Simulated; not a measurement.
# Titanium, hcp under PBE: from relaxation to bulk modulus

Aim: take titanium in the hcp structure, relax it, solve it on a dense k-mesh, switch on spin-orbit coupling, then scale the cell to 7 volumes from 88 to 112 % of the relaxed one and try a fit of the equation of state. The k-meshes are 12×12×7 for the relaxation; 20×20×11 for the dense run; 12×12×7 for spin-orbit coupling; 20×20×11 for the volumes. The starting cell is the deposited one, from the Crystallography Open Database.

Computed with an electronic-structure code (DFT PBE, plane waves (420 eV) with PAW, scalar-relativistic, unless a step says otherwise).

## (1) The starting structure

The structure is hexagonal, space group P6_3/mmc (No. 194). The conventional cell has a = 2.950 Å, b = 2.950 Å, c = 4.686 Å, α = 90.00°, β = 90.00°, γ = 120.00°. Ti (site symmetry -6m2) is surrounded by 12 Ti at 2.90 to 2.95 Å.

Coordinates:

```cif
data_structure
_symmetry_space_group_name_H-M 'P 1'
_symmetry_Int_Tables_number 1
_cell_length_a 2.9500
_cell_length_b 2.9500
_cell_length_c 4.6860
_cell_angle_alpha 90.000
_cell_angle_beta 90.000
_cell_angle_gamma 120.000
_cell_volume 35.32
loop_
_atom_site_label
_atom_site_type_symbol
_atom_site_fract_x
_atom_site_fract_y
_atom_site_fract_z
_atom_site_occupancy
Ti1 Ti 0.33333 0.66667 0.25000 1
Ti2 Ti 0.66667 0.33333 0.75000 1
```

## (2) Relaxation of the cell

input.yaml reads:

```yaml
crystal:
  lattice:
    - [2.9499978604, 0.0, 0.0]
    - [-1.4749989302, 2.5547730882, 0.0]
    - [0.0, 0.0, 4.686]
  atoms:
    - { symbol: Ti, position: [0.3333333333, 0.6666666667, 0.25] }
    - { symbol: Ti, position: [0.6666666667, 0.3333333333, 0.75] }
hamiltonian:
  xc: pbe
  pseudopotentials:
    kind: paw
    paw:
      Ti: "pseudopotentials/Ti.paw"
basis:
  ecutwfc: 420
  fft_grid_basis: typed
kpoints:
  mp_grid: { grid: [12, 12, 7], shift: [0, 0, 0] }
magnetization:
  spin_polarized: false
scf:
  occupations: { method: fermi_dirac, width: 0.1 }
relax:
  max_steps: 60
  f_tol: 0.01
  cell: {}
```

The runs that follow: Dense single point; Spin-orbit coupling switched on; Volume × 0.88; Volume × 0.92; Volume × 0.96; Volume × 1.0; Volume × 1.04; Volume × 1.08; Volume × 1.12.

Before running it: what results should come out? Wanted: space group; conventional cell; volume; shortest distance; gap on the mesh; V₀, B₀, B₀′.

**Answer**, as computed:

```
                      quantity                                   value
space group (spins left aside)                      P6_3/mmc (No. 194)
             conventional cell  a = 2.939 Å, c = 4.656 Å (c/a = 1.584)
                        volume                          17.415 Å³/atom
             shortest distance                                 2.881 Å
   against the measured volume                 -1.4 % (17.658 Å³/atom)
               gap on the mesh            none (levels filled in part)
                   V₀, B₀, B₀′            17.383 Å³/atom, 112 GPa, 3.6
```

What this shows: The relaxed volume lies 1.4 % below the deposited cell. The deposited cell holds zero-point motion and, unless taken cold, thermal expansion, which account for some of this. No gap shows: it is a metal or semimetal at this level. The total energy of the spin-orbit run (on a coarser mesh) lies -70 meV/atom from the scalar one; mesh and treatment of the core enter this figure, so it is no spin-orbit energy. B₀ comes out at 112 GPa; letting shape and positions relax at each volume could only lower it.

Time and hardware: 10 timed runs behind this (inputs of 2 atoms) needed 6.3 to 16 s of wall time each (median 11 s), on one thread (processor not recorded). Among them: PBE equation of state (7 runs), 6.3 to 16 s each; PBE relaxation, 15 s. The times give a sense of scale, and aren't a controlled comparison. The program was a development build.
